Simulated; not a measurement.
# BP (F-43m), random displacements

Level of theory: DFT r2SCAN, scalar-relativistic, plane waves, PAW. Cutoff 500 eV, Γ-centred 6×6×6 k-points, Gaussian smearing of 0.05 eV. No spin polarisation. Energies are free energies at this smearing, counted from the undisturbed cell; pressure is positive in compression.

Zero of the scan (as given, not relaxed at this level):

```
CELL_PARAMETERS angstrom
4.53800 0.00000 0.00000
0.00000 -4.53800 0.00000
0.00000 0.00000 -4.53800
ATOMIC_POSITIONS crystal
B 0.00000 0.50000 0.50000
B 0.50000 0.00000 0.50000
B 0.50000 0.50000 0.00000
B 0.00000 0.00000 0.00000
P 0.75000 0.75000 0.75000
P 0.25000 0.25000 0.75000
P 0.25000 0.75000 0.25000
P 0.75000 0.25000 0.25000
```

The atoms are displaced (Å, in the unstrained cell):

```
atom ux uy uz
  B1   0.035  -0.002   0.015
  B2   0.019  -0.004   0.012
  B3  -0.016  -0.034  -0.050
  B4  -0.040  -0.006   0.001
  P5  -0.028   0.024   0.006
  P6   0.018  -0.004   0.020
  P7   0.004   0.029  -0.003
  P8   0.008  -0.003   0.000
```

Strain (Voigt, engineering shear): (-0.0292, -0.0502, 0.0061, -0.0254, -0.0645, -0.0073).

(1) What are the energy change, the stress and the forces?

Answers

(1) ΔE = 125.4 meV/atom; stress (xx, yy, zz, yz, xz, xy; compression positive) (18.90, 23.88, 7.17, 7.45, 18.63, 3.99) GPa; gap on the mesh 0.35 eV.
```tsv
atom	Fx (eV/Å)	Fy	Fz
B1	-0.55	1.00	-0.49
B2	-0.02	1.01	0.03
B3	1.00	2.03	1.66
B4	1.20	1.06	0.84
P5	0.41	-1.08	-0.22
P6	-0.71	-0.48	-1.03
P7	-1.00	-2.58	-0.45
P8	-0.32	-0.97	-0.34
```

Cost: 1 run of about 0.79 core-minutes, on Arm Neoverse V2 (shared hosts).